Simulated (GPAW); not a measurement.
# Hf (P6_3/mmc) in GPAW: notebook

Aim: see how the results for Hf move with the level of theory and the settings. Levels: BP86, LDA. Tasks: band structure, equation of state.

All numbers are computed with GPAW 26.7.0; they aren't measurements. Logs are shortened: lines on timing, memory, paths and dates and some standing lists are left out, and cuts for length are marked. The log counts tension as positive stress, the text compression.

**1. Starting point**

It takes space group P6_3/mmc (No. 194, hexagonal). Conventional cell: a = 3.197 Å, b = 3.197 Å, c = 5.058 Å, α = 90.00°, β = 90.00°, γ = 120.00°. Hf (site symmetry -6m2) is surrounded by 12 Hf at 3.13 to 3.20 Å.

**2. Band structure, BP86, spin-orbit coupling, no magnetisation**

Input file run.py:

```python
import numpy as np
from ase.dft.bandgap import bandgap
from ase.io import read, write
from ase.units import GPa
from gpaw import GPAW, PW, setup_paths
from gpaw.spinorbit import soc_eigenstates

setup_paths.insert(0, '.')

atoms = read('Hf.cif')

calc = GPAW(mode=PW(600),
            xc='GGA_X_B88+GGA_C_P86',
            kpts={'size': (7, 7, 4), 'gamma': True},
            occupations={'name': 'fermi-dirac', 'width': 0.05},
            nbands=24,
            convergence={'density': 1e-05, 'energy': 1e-05},
            maxiter=150,
            txt='gpaw.txt')
atoms.calc = calc
energy = atoms.get_potential_energy()
forces = atoms.get_forces()
stress = atoms.get_stress()
calc.write('gs.gpw')
write('result.traj', atoms)
print(f'Energy: {energy:.6f} eV')
print('Forces (eV/A):')
print(forces.round(4))
print('Stress (GPa):', (stress / GPa).round(3))
print('Fermi level:', round(calc.get_fermi_level(), 4), 'eV')
print(f'Gap: {bandgap(calc)[0]:.4f} eV, direct: {bandgap(calc, direct=True)[0]:.4f} eV')

path = atoms.cell.bandpath('GMKGALHA,LM,KH', npoints=60, eps=1e-4)
bs_calc = calc.fixed_density(kpts=path, symmetry='off', nbands=36,
                             convergence={'bands': 'CBM+6.0', 'eigenstates': 1e-6}, txt='bands.txt')
bs = bs_calc.band_structure()
bs.write('bs.json')
print(f'Gap on the path: {bandgap(bs_calc)[0]:.4f} eV')

soc = soc_eigenstates(bs_calc, theta=90, phi=45)
np.savetxt('soc_bands.dat', soc.eigenvalues(), fmt='%.4f')
mesh = soc_eigenstates('gs.gpw', theta=90, phi=45)
np.savetxt('soc_mesh.dat', mesh.eigenvalues(), fmt='%.4f')
print('Fermi level with spin-orbit coupling:', round(mesh.fermi_level, 4), 'eV')
```

Input file Hf.cif:

```cif
data_Hf
_cell_length_a 3.19670000
_cell_length_b 3.19670000
_cell_length_c 5.05780000
_cell_angle_alpha 90.00000000
_cell_angle_beta 90.00000000
_cell_angle_gamma 120.00000000
_space_group_name_H-M_alt 'P6_3/mmc'
_space_group_name_Hall '-P 6c 2c'
_space_group_IT_number 194
loop_
_space_group_symop_operation_xyz
'x,y,z'
'-x,-y,-z'
'x-y,x,z+1/2'
'-x+y,-x,-z+1/2'
'-y,x-y,z'
'y,-x+y,-z'
'-x,-y,z+1/2'
'x,y,-z+1/2'
'-x+y,-x,z'
'x-y,x,-z'
'y,-x+y,z+1/2'
'-y,x-y,-z+1/2'
'-y,-x,-z+1/2'
'y,x,z+1/2'
'-x,-x+y,-z'
'x,x-y,z'
'-x+y,y,-z+1/2'
'x-y,-y,z+1/2'
'y,x,-z'
'-y,-x,z'
'x,x-y,-z+1/2'
'-x,-x+y,z+1/2'
'x-y,-y,-z'
'-x+y,y,z'
loop_
_atom_site_label
_atom_site_type_symbol
_atom_site_symmetry_multiplicity
_atom_site_Wyckoff_symbol
_atom_site_fract_x
_atom_site_fract_y
_atom_site_fract_z
_atom_site_occupancy
Hf1 Hf 2 c 0.6666666667 0.3333333333 0.7500000000 1
```

Potentials or basis: PAW data sets generated in the run's folder for this functional, pw.

The run is started by

```sh
> gpaw-setup -f GGA_X_B88+GGA_C_P86 Hf
> OMP_NUM_THREADS=1 python run.py
```

gpaw.txt:

```text
__  _  _
 | _ |_)|_||  |
 |__||  | ||/\| - 26.7.0

Input parameters:
  mode=PW(ecut=600.0),
  convergence={'density': 1e-05, 'energy': 1e-05},
  kpts=MonkhorstPack(size=(7, 7, 4), gamma=True),
  maxiter=150,
  nbands=24,
  occupations=Occupations(name='fermi-dirac', width=0.05),
  xc=XC(name='GGA_X_B88+GGA_C_P86')

Diagonalizing LCAO Hamiltonian
Converting LCAO to pw mode

           Hf

        Hf

Atoms  # Å, Bohr magnetons
|   | symbol |         x |        y |        z |    initial magnetic moments |
|---|--------|-----------|----------|----------|-----------------------------|
| 0 |     Hf |  1.598350 | 0.922808 | 3.793350 | ( 0.0000,  0.0000,  0.0000) |
| 1 |     Hf | -0.000000 | 1.845616 | 1.264450 | ( 0.0000,  0.0000,  0.0000) |

Unit cell  # Å
| periodic |         x |        y |        z |  lengths |     angles |
|----------|-----------|----------|----------|----------|------------|
|      yes |  3.196700 | 0.000000 | 0.000000 | 3.196700 |  90.000000 |
|      yes | -1.598350 | 2.768423 | 0.000000 | 3.196700 |  90.000000 |
|      yes |  0.000000 | 0.000000 | 5.057800 | 5.057800 | 120.000000 |

Number of symmetries: 12
Symmetry operations  # r_c * U_cc + t_c -> r_c
|    | kind |            matrix            |
|----|------|------------------------------|
|  0 |  σ   |  1, 1, 0,  0,-1, 0,  0, 0, 1 |
|  1 |  S6  |  1, 1, 0, -1, 0, 0,  0, 0,-1 |
|  2 |  E   |  1, 0, 0,  0, 1, 0,  0, 0, 1 |
|  3 |  C2  |  1, 0, 0, -1,-1, 0,  0, 0,-1 |
|  4 |  C2  |  0, 1, 0,  1, 0, 0,  0, 0,-1 |
|  5 |  C3  |  0, 1, 0, -1,-1, 0,  0, 0, 1 |
|  6 |  S6  |  0,-1, 0,  1, 1, 0,  0, 0,-1 |
|  7 |  σ   |  0,-1, 0, -1, 0, 0,  0, 0, 1 |
|  8 |  σ   | -1, 0, 0,  1, 1, 0,  0, 0, 1 |
|  9 |  i   | -1, 0, 0,  0,-1, 0,  0, 0,-1 |
| 10 |  C3  | -1,-1, 0,  1, 0, 0,  0, 0, 1 |
| 11 |  C2  | -1,-1, 0,  0, 1, 0,  0, 0,-1 |

BZ-sampling:
  Number of BZ points: 196
  Number of IBZ points: 28

  Monkhorst-Pack size: [7, 7, 4]
  Monkhorst-Pack shift: [0.0, 0.0, 0.125]

K-points  # in reciprocal-cell coordinates
|     |                                coordinates |     weight |
|-----|--------------------------------------------|------------|
|   0 | (  0.00000000,   0.00000000,   0.00000000) | 0.00510204 |
|   1 | (  0.00000000,   0.00000000,   0.25000000) | 0.01020408 |
|   2 | (  0.00000000,   0.00000000,   0.50000000) | 0.00510204 |
|   3 | (  0.14285714,   0.00000000,  -0.25000000) | 0.03061224 |
|   4 | (  0.14285714,   0.00000000,   0.00000000) | 0.03061224 |
|   5 | (  0.14285714,   0.00000000,   0.25000000) | 0.03061224 |
|   6 | (  0.14285714,   0.00000000,   0.50000000) | 0.03061224 |
|   7 | (  0.28571429,  -0.14285714,   0.00000000) | 0.03061224 |
|   8 | (  0.28571429,  -0.14285714,   0.25000000) | 0.06122449 |
|   9 | (  0.28571429,  -0.14285714,   0.50000000) | 0.03061224 |
| ... |                                            |            |
|  27 | (  0.42857143,   0.42857143,   0.50000000) | 0.03061224 |

Plane wave coefficients: 1518
Cutoff: 600.0 eV

Spin-components: 1 (collinear spins)
Bands:           24
Projectors:      12
Spin-degeneracy: 2
Datatype:        complex128

Parallelization:
  kpt:    1
  domain: 1
  band:   1

Density:
  Valence electrons: 24.0
  Components: 1
  Grid points: [20 20 30]
  Charge: 0.0  # |e|

Potential:
  Grid points: [20 20 30]

species:
  Hf:
    name:    Hafnium
    Z:       72.0
    valence: 12
    core:    60
    charge:  0.0  # [|e|]
    compensation charges:
      type: gauss
      rc: 0.41  # [Å]
      lmax: 2
    cutoffs:
      filter: 2.36  # [Å]
      core: 4.02  # [Å]
    projectors
    | kind |    occ | energy [eV] | rcut [Å] |
    |------|--------|-------------|----------|
    |   5s |  2.000 |     -66.945 |    1.397 |
    |   6s |  2.000 |      -5.240 |    1.397 |
    |   5p |  6.000 |     -35.702 |    1.307 |
    |   6p |  0.000 |      -1.482 |    1.307 |
    |   5d |  2.000 |      -2.833 |    1.334 |
    |    d |        |      24.379 |    1.334 |

    Using partial waves for Hf as LCAO basis

Reference energy: -819876.419276  # eV

eigensolver:
  PPCG
  Converge bands: occupied
  niter=2

density mixing:
  MSR1-Mixer
  Pratt-step length: 0.05
  Maximum mixing coefficient: 0.75
  Old densities: 10
  SVD Regularization: 0.005
  Good broyden scale: 1.0
  Trust region scale: 1.0
  Backstep threshold: 4.0
  History deletion threshold: 6.0
  Fourier metric: weight=20.0, sigma=0.015

occupation numbers:
  Fermi-Dirac:
    width: 0.0500  # eV

poisson solver:
  ecut: 4800.0  # eV

xc functional:
  name: GGA_X_B88+GGA_C_P86 with 2 nearest neighbor stencil

convergence criteria:
[... 6 lines left out ...]
|iter     | |      energy | eigst |  dens |
|---------|-|-------------|-------|-------|
|iter:   1| |  -14.510675 | -0.19 |       |
|iter:   2| |  -14.484601 | -2.57 | -1.30 |
|iter:   3| |  -14.344285 | -1.72 | -1.33 |
|iter:   4| |  -14.352310 | -3.13 | -1.93 |
|iter:   5| |  -14.354124 | -4.34 | -2.35 |
|iter:   6| |  -14.354145 | -5.97 | -3.40 |
|iter:   7| |  -14.354147c| -7.29 | -4.00 |
|iter:   8| |  -14.354147c| -7.98c| -4.79 |
|iter:   9| |  -14.354147c| -8.70c| -6.02c|

Converged in 9 steps
Energy contributions relative to reference atoms: (reference = -819876.419276)

Energy contributions:
  Kinetic:          13.721400
  Coulomb:         -13.126808
  Zero:             -0.991162
  External:          0.000000
  Xc:              -13.951069
  Entropy:          -0.013017
  Spinorbit:         0.000000
  ----------------------------
  Free energy:     -14.360656
  Extrapolated:    -14.354147

dipole moment: (-0.000013, -0.000023, -0.000042)  # |e|*Ang

Fermi level: 9.957
Eigenvalues  # (at kpt = [0.000, 0.000, 0.000])
| band index |      eig [eV] | occ [0-2] |
|------------|---------------|-----------|
|          0 |       -51.929 |     2.000 |
|        ... |               |           |
|          2 |       -21.245 |     2.000 |
|          3 |       -20.524 |     2.000 |
|          4 |       -20.524 |     2.000 |
|          5 |       -20.397 |     2.000 |
|          6 |       -20.397 |     2.000 |
|          7 |       -20.387 |     2.000 |
[... 8 lines left out ...]
|         16 |        12.472 |     0.000 |
|         17 |        12.472 |     0.000 |
|        ... |               |           |
|         23 |        27.576 |     0.000 |

No gap
No difference between direct/indirect transitions

Forces  # eV/Ang
|        x |        y |        z |
|----------|----------|----------|
| -0.00000 |  0.00000 |  0.00000 |  # Hf   0
|  0.00000 | -0.00000 | -0.00000 |  # Hf   1

Stress tensor  # eV/Ang^3
|         x |         y |         z |
|-----------|-----------|-----------|
| -0.000751 |  0.000000 |  0.000000 |
| -0.000000 | -0.000751 |  0.000000 |
|  0.000000 |  0.000000 | -0.007983 |

# Writing to gs.gpw (mode='')
```

Run time: 40 s. Hardware: 1 thread of Arm Neoverse V1, shared host; peak memory 0.27 GiB.

What came out:

- Free energy: -14.3607 eV
- Pressure: 0.5 GPa
- Band gap along the path: none (metal or under the smearing width)

Levels at the corners of the path, in eV from the Fermi level:
```
point  band 20  band 21  band 22  band 23  band 24  band 25  band 26  band 27  band 28  band 29
    Γ    -3.76     0.71     0.71     0.86     0.86     1.25     1.25     1.27     1.27     1.61
    M    -2.81    -2.30    -2.29    -0.76    -0.76     0.62     0.62     0.77     0.77     1.66
    K    -2.05    -1.62    -1.62    -1.47    -1.47     0.23     0.23     0.34     0.34     2.01
    Γ    -3.76     0.71     0.71     0.86     0.86     1.25     1.25     1.27     1.27     1.61
    A    -5.38     0.06     0.06     0.06     0.06     0.79     0.79     0.79     0.79     1.10
    L    -3.45    -1.07    -1.07    -1.07    -1.07     1.16     1.16     1.16     1.17     2.57
    H    -1.79    -1.68    -1.68    -1.33    -1.33    -0.41    -0.41    -0.05    -0.05     2.26
    A    -5.38     0.06     0.06     0.06     0.06     0.79     0.79     0.79     0.79     1.10
    L    -3.45    -1.07    -1.07    -1.07    -1.07     1.16     1.16     1.16     1.17     2.57
    M    -2.81    -2.30    -2.29    -0.76    -0.76     0.62     0.62     0.77     0.77     1.66
    K    -2.05    -1.62    -1.62    -1.47    -1.47     0.23     0.23     0.34     0.34     2.01
    H    -1.79    -1.68    -1.68    -1.33    -1.33    -0.41    -0.41    -0.05    -0.05     2.26
```

Caveat: spin-orbit coupling was added after a scalar SCF, so levels and gaps hold it while energy, forces, pressure and moments don't; this program's spin-orbit splittings come out too wide for heavy elements.

**3. Equation of state, LDA**

Input file run.py:

```python
from ase.eos import EquationOfState
from ase.io import Trajectory, read
from ase.units import GPa
from gpaw import GPAW, PW, setup_paths

setup_paths.insert(0, '.')

atoms = read('POSCAR')

traj = Trajectory('eos.traj', 'w')
volumes, energies = [], []
for x in [0.94, 0.96, 0.98, 1.0, 1.02, 1.04, 1.06]:
    a = atoms.copy()
    a.set_cell(atoms.cell * x**(1 / 3), scale_atoms=True)
    calc = GPAW(mode=PW(600),
                xc='LDA',
                kpts={'size': (7, 7, 4), 'gamma': True},
                occupations={'name': 'fermi-dirac', 'width': 0.05},
                nbands=24,
                convergence={'density': 1e-05, 'energy': 1e-05},
                maxiter=150,
                txt=f'eos-{x:.2f}.txt')
    a.calc = calc
    energies.append(a.get_potential_energy(force_consistent=True))
    volumes.append(a.get_volume())
    p = -a.get_stress()[:3].mean() / GPa
    calc.write(f'eos-{x:.2f}.gpw')
    traj.write(a)
    print(f'{x:.2f} {volumes[-1]:10.4f} A^3 {energies[-1]:14.6f} eV {p:9.3f} GPa', flush=True)

v0, e0, B = EquationOfState(volumes, energies, eos='birchmurnaghan').fit()
print(f'V0 = {v0:.4f} A^3, E0 = {e0:.6f} eV, B0 = {B / GPa:.2f} GPa')
```

Input file POSCAR:

```
Hf
1.0
    3.1967000000      0.0000000000      0.0000000000
   -1.5983500000      2.7684234083      0.0000000000
    0.0000000000      0.0000000000      5.0578000000
Hf
2
Direct
    0.6666666667      0.3333333333      0.7500000000
    0.3333333333      0.6666666667      0.2500000000
```

Potentials or basis: PAW data sets generated in the run's folder for this functional, pw.

The run is started by

```sh
> gpaw-setup -f LDA Hf
> OMP_NUM_THREADS=1 python run.py
```

Run time: 1.8 min. Hardware: 1 thread of Arm Neoverse V1, shared host; peak memory 0.25 GiB.

The run converged. Its results:

| Quantity | Value |
| --- | --- |
| Equilibrium volume | 20.96 Å³/atom (rough: see the caveat) |
| Bulk modulus at fixed shape and positions | 121 GPa (rough) |

Energy against volume, from the lowest point:
```csv
volume (Å³/atom),energy (meV/atom)
21.037,0.00
21.485,4.72
21.933,15.90
22.380,33.01
22.828,55.56
23.276,83.06
23.723,115.08
```

Caveat: the minimum lies near or beyond the end of the volumes run; the cell was scaled at fixed shape and fractional positions, which overstates the stiffness of a crystal with free parameters, most of all of layers and chains. The run has no spin-orbit coupling, so splittings on Hf are missing.
